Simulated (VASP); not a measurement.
# CoH (Fm-3m) in VASP: a series of runs, part 2 of 2

VASP 6.6.1.

## (3) Single point, PBE, collinear spin, ferromagnetic start

The input, INCAR:

```
SYSTEM = CoH
ALGO = Normal
EDIFF = 1E-7
ENCUT = 520
GGA = PE
ISIF = 2
ISMEAR = 0
ISPIN = 2
LASPH = .TRUE.
LCHARG = .TRUE.
LELF = .TRUE.
LMAXMIX = 4
LORBIT = 11
LREAL = .FALSE.
LVHAR = .TRUE.
LWAVE = .FALSE.
MAGMOM = 2 0
NELM = 100
PREC = Accurate
SIGMA = 0.05
```

The input, KPOINTS:

```
k-points
0
G
  12 12 12
  0 0 0
```

The input, POSCAR:

```
CoH
2.6063
    0.000000000000      0.707118025553      0.707118025553
    0.707118025553      0.000000000000      0.707118025553
    0.707118025553      0.707118025553      0.000000000000
Co H
1 1
Direct
    0.0000000000      0.0000000000      0.0000000000
    0.5000000000      0.5000000000      0.5000000000
```

Potentials or basis: VASP PAW PBE potentials, release 64 (Co, H).

Command:

```bash
> cat potpaw_PBE.64/Co/POTCAR potpaw_PBE.64/H/POTCAR > POTCAR
> mpirun -np 1 vasp_std > vasp.out
```

OUTCAR:

```text
SYSTEM = CoH
   EDIFF = 1E-7
   ENCUT = 520
   GGA = PE
   ISIF = 2
   ISMEAR = 0
   ISPIN = 2
   LASPH = .TRUE.
   LORBIT = 11
   LREAL = .FALSE.
   NELM = 100
   PREC = Accurate

 ion  position               nearest neighbor table
   1  0.000  0.000  0.000-   2 1.84   2 1.84   2 1.84   2 1.84   2 1.84   2 1.84
   2  0.500  0.500  0.500-   1 1.84   1 1.84   1 1.84   1 1.84   1 1.84   1 1.84

  LATTYP: Found a face centered cubic cell.
 ALAT       =     3.6859234200

  Lattice vectors:

 A1 = (   0.0000000000,   1.8429617100,   1.8429617100)
 A2 = (   1.8429617100,   0.0000000000,   1.8429617100)
 A3 = (   1.8429617100,   1.8429617100,   0.0000000000)
[... 840 lines left out ...]

 VOLUME and BASIS-vectors are now :
 -----------------------------------------------------------------------------
  energy-cutoff  :      520.00
  volume of cell :       12.52
      direct lattice vectors                 reciprocal lattice vectors
     0.000000000  1.842961710  1.842961710    -0.271302435  0.271302435  0.271302435
     1.842961710  0.000000000  1.842961710     0.271302435 -0.271302435  0.271302435
     1.842961710  1.842961710  0.000000000     0.271302435  0.271302435 -0.271302435

 POSITION                                       TOTAL-FORCE (eV/Angst)
 -----------------------------------------------------------------------------------
      0.00000      0.00000      0.00000         0.000000     -0.000000     -0.000000
      1.84296      1.84296      1.84296        -0.000000      0.000000      0.000000
 -----------------------------------------------------------------------------------
    total drift:                                0.000000     -0.000000     -0.000000

  FREE ENERGIE OF THE ION-ELECTRON SYSTEM (eV)
  ---------------------------------------------------
  free  energy   TOTEN  =       -10.3781039757 eV

  energy  without entropy=      -10.3769553616  energy(sigma->0) =      -10.37752967

 total charge

# of ion       s       p       d       tot
------------------------------------------
    1        0.399   0.539   7.436   8.374
    2        0.509   0.041   0.000   0.550
--------------------------------------------------
tot          0.908   0.580   7.436   8.924

 magnetization (x)

# of ion       s       p       d       tot
------------------------------------------
    1       -0.008  -0.023   1.224   1.193
    2       -0.006  -0.003   0.000  -0.010
--------------------------------------------------
tot         -0.015  -0.026   1.224   1.184
```

OSZICAR:

```text
N       E                     dE             d eps       ncg     rms          rms(c)
DAV:   1     0.262887387066E+02    0.26289E+02   -0.49302E+03  2920   0.124E+03
DAV:   2    -0.107594695502E+02   -0.37048E+02   -0.35049E+02  2952   0.172E+02
DAV:   3    -0.115481467008E+02   -0.78868E+00   -0.78645E+00  3206   0.324E+01
DAV:   4    -0.115576118935E+02   -0.94652E-02   -0.94622E-02  3380   0.317E+00
DAV:   5    -0.115579074849E+02   -0.29559E-03   -0.29558E-03  3318   0.513E-01    0.122E+01
DAV:   6    -0.107096381116E+02    0.84827E+00   -0.17027E+01  3146   0.621E+01    0.551E+00
DAV:   7    -0.104005980286E+02    0.30904E+00   -0.25439E+00  3176   0.241E+01    0.288E+00
DAV:   8    -0.103826021804E+02    0.17996E-01   -0.24337E-02  4076   0.149E+00    0.153E+00
DAV:   9    -0.103785437186E+02    0.40585E-02   -0.54630E-03  3454   0.583E-01    0.336E-01
DAV:  10    -0.103781246643E+02    0.41905E-03   -0.67122E-04  4022   0.214E-01    0.731E-02
DAV:  11    -0.103780994751E+02    0.25189E-04   -0.51456E-05  3242   0.735E-02    0.204E-02
DAV:  12    -0.103781037824E+02   -0.43073E-05   -0.61826E-06  3024   0.347E-02    0.629E-03
DAV:  13    -0.103781040630E+02   -0.28066E-06   -0.26283E-07  3116   0.788E-03    0.401E-03
DAV:  14    -0.103781039757E+02    0.87294E-07   -0.27894E-08  1544   0.184E-03
   1 F= -.10378104E+02 E0= -.10377530E+02  d E =-.114861E-02  mag=     1.1585
```

It took 9.7 s on 1 thread of Intel Xeon 6975P-C (Granite Rapids), shared host; peak memory 0.14 GiB.

Results:

| Item | Value |
| --- | --- |
| Free energy | -10.3781 eV |
| Pressure | 2.2 GPa |
| Band gap on the k mesh | none (metal or under the smearing width) |
| Net moment | 1.16 μB per cell |
| Site moments | Co +1.19; H -0.01 μB |
| Valence electrons inside the program's atomic spheres | Co 8.37; H 0.55 |

## (4) Single point, PBE, collinear spin, ferromagnetic start

The input, run.py:

```python
from ase.calculators.vasp import Vasp
from ase.dft.bandgap import bandgap
from ase.spacegroup import crystal

atoms = crystal(
    ['Co', 'H'],
    basis=[[0.0, 0.0, 0.0], [0.5, 0.0, 0.0]],
    spacegroup=225,
    setting=1,
    cellpar=[3.68592342, 3.68592342, 3.68592342, 90.0, 90.0, 90.0],
    primitive_cell=True,
)
atoms.set_initial_magnetic_moments([2.0, 0.0])
calc = Vasp(
    directory='calc',
    xc='pbe',
    pp='PBE',
    setups='materialsproject',
    prec='Accurate',
    encut=520,
    ediff=1e-07,
    ismear=0,
    sigma=0.05,
    lreal=False,
    lasph=True,
    nelm=100,
    algo='Fast',
    isif=2,
    lwave=False,
    lcharg=False,
    ispin=2,
    lorbit=11,
    lmaxmix=4,
    kpts=[12, 12, 12],
    gamma=True,
    nbands=16,
)
atoms.calc = calc

print('energy (eV):', atoms.get_potential_energy())
print('free energy (eV):', atoms.get_potential_energy(force_consistent=True))
print('forces (eV/A):')
print(atoms.get_forces())
print('stress (eV/A^3, Voigt):', atoms.get_stress())
print('Fermi level (eV):', calc.get_fermi_level())
print('moment (muB):', atoms.get_magnetic_moment())
print('site moments (muB):', atoms.get_magnetic_moments())
gap, top, bottom = bandgap(calc)
print('band gap (eV):', gap, 'from (spin, k, band)', top, 'to', bottom)
```

Command:

```bash
> python run.py
```

Run time: 17 s. Hardware: 1 thread of Intel Xeon 6975P-C (Granite Rapids), shared host; peak memory 0.14 GiB.

Results (log left out):

- Free energy: -10.3781 eV
- Pressure: 2.2 GPa
- Band gap on the k mesh: none (metal or under the smearing width)
- Net moment: 1.16 μB per cell
- Site moments: Co +1.19; H -0.01 μB
- Valence electrons inside the program's atomic spheres: Co 8.37; H 0.55

Levels at points of the mesh, in eV from the Fermi level:
Spin up:
| k point | band 2 | band 3 | band 4 | band 5 | band 6 | band 7 | band 8 | band 9 | band 10 | band 11 |
| --- | --- | --- | --- | --- | --- | --- | --- | --- | --- | --- |
| (0.00, 0.00, 0.00) | -2.67 | -2.67 | -2.67 | -1.59 | -1.59 | 14.77 | 20.64 | 21.15 | 21.15 | 21.15 |
| (0.50, 0.00, 0.00) | -5.41 | -2.83 | -2.83 | -0.91 | -0.91 | 3.94 | 12.54 | 20.97 | 20.97 | 22.08 |
| (0.50, 0.50, 0.00) | -4.40 | -0.89 | -0.73 | -0.73 | 0.44 | 3.80 | 11.03 | 11.03 | 14.84 | 17.08 |
Spin down:
| k point | band 2 | band 3 | band 4 | band 5 | band 6 | band 7 |
| --- | --- | --- | --- | --- | --- | --- |
| (0.00, 0.00, 0.00) | -1.40 | -1.40 | -1.40 | -0.50 | -0.50 | 14.75 |
| (0.50, 0.00, 0.00) | -4.79 | -1.77 | -1.77 | 0.44 | 0.44 | 4.82 |
| (0.50, 0.50, 0.00) | -3.38 | 0.26 | 0.41 | 0.75 | 0.75 | 4.63 |

## (5) Relaxation of cell and atoms, r2SCAN, collinear spin, ferromagnetic start

The input, INCAR:

```
PREC = Accurate ; ENCUT = 600
EDIFF = 1E-6 ; ISMEAR = 0
SIGMA = 0.05 ; LREAL = False
LASPH = True ; NELM = 100
ALGO = Normal ; ISIF = 3
LWAVE = False ; LCHARG = False
ISPIN = 2 ; MAGMOM = 2 0
LORBIT = 11 ; LMAXMIX = 4
METAGGA = R2SCAN ; LMIXTAU = True
IBRION = 2 ; NSW = 40
EDIFFG = -0.01
```

The input, KPOINTS:

```
Automatic mesh
0
Gamma
  12 12 12
```

The input, POSCAR:

```
CoH
1.0
    0.0000000000      1.8429617100      1.8429617100
    1.8429617100      0.0000000000      1.8429617100
    1.8429617100      1.8429617100      0.0000000000
Co H
1 1
Direct
    0.0000000000      0.0000000000      0.0000000000
    0.5000000000      0.5000000000      0.5000000000
```

Command:

```bash
> cat potpaw_PBE.64/Co/POTCAR potpaw_PBE.64/H/POTCAR > POTCAR
> mpirun -np 1 vasp_std > vasp.out
```

Wall time 2.2 min (1 thread of AMD EPYC 7R13 (Zen 3), shared host); peak memory 0.14 GiB.

The run converged. Its results:

```yaml
Free_energy: -16.5267 eV
Pressure_after_relaxing: 0.1 GPa
Band_gap_on_the_k_mesh: none (metal or under the smearing width)
Net_moment: 1.43 μB per cell
Site_moments: Co +1.50; H -0.01 μB
Valence_electrons_inside_the_program's_atomic_spheres: Co 8.39; H 0.56
```

Final structure:
```
Co H
1.0
     0.00000    1.84296    1.84296
     1.84296    0.00000    1.84296
     1.84296    1.84296    0.00000
Co H
1 1
Direct
  0.00000 0.00000 0.00000
  0.50000 0.50000 0.50000
```

Levels at points of the mesh, in eV from the Fermi level:
Spin up:
```csv
k point,band 4,band 5,band 6,band 7,band 8,band 9
"(0.00, 0.00, 0.00)",-3.47,-2.19,-2.19,15.40,21.40,21.88
"(0.50, 0.00, 0.00)",-3.50,-1.66,-1.66,3.63,13.01,21.77
"(0.50, 0.50, 0.00)",-1.58,-1.49,0.36,3.41,11.38,11.38
```
Spin down:
```tsv
k point	band 1	band 2	band 3	band 4	band 5	band 6	band 7	band 8	band 9
(0.00, 0.00, 0.00)	-13.53	-1.12	-1.12	-1.12	-0.60	-0.60	15.59	20.92	22.08
(0.50, 0.00, 0.00)	-7.29	-5.07	-1.83	-1.83	0.71	0.71	5.18	12.85	22.24
(0.50, 0.50, 0.00)	-8.55	-3.36	-0.04	0.17	1.16	1.16	4.69	11.47	11.47
```

Caveat: the relaxation stopped at its first step, so nothing moved; the PAW data sets were made with another functional, which shifts forces and pressure a little.

## (6) For comparison

An earlier run on the cell as given: functional PBE; potentials or basis VASP PAW PBE potentials, release 64 (Co, H); cutoff 520 eV; k mesh 12 × 12 × 12; occupations fermi-dirac, width 0.05 eV; collinear spin, ferromagnetic start; starting moments [2.0, 0.0] μB.

- Pressure: 2.3 GPa
- Band gap on the k mesh: none (metal or under the smearing width)
- Net moment: 1.16 μB per cell
- Site moments: Co +1.20; H -0.01 μB
- Valence electrons inside the program's atomic spheres: Co 8.37; H 0.55

## (7) Overview

| task | level | cell | cutoff (eV) | smearing | gap on the mesh (eV) | pressure (GPa) | moment (μB) |
| --- | --- | --- | --- | --- | --- | --- | --- |
| single point | PBE | as given | 520 | gaussian 0.05 eV | none | 2.2 | 1.16 |
| relaxation of cell and atoms | r2SCAN | relaxed | 600 | gaussian 0.05 eV | none | 0.1 | 1.43 |
| single point | PBE | as given | 520 | fermi-dirac 0.05 eV | none | 2.3 | 1.16 |

Alike in all rows: potentials or basis VASP PAW PBE potentials, release 64 (Co, H); spin collinear, ferromagnetic start; k mesh 12 × 12 × 12.

Caveats: the relaxation stopped at its first step, so nothing moved (some runs); the PAW data sets were made with another functional, which shifts forces and pressure a little (some runs).

Total energies depend on the potentials used, so only differences within one code and one set of settings carry meaning.
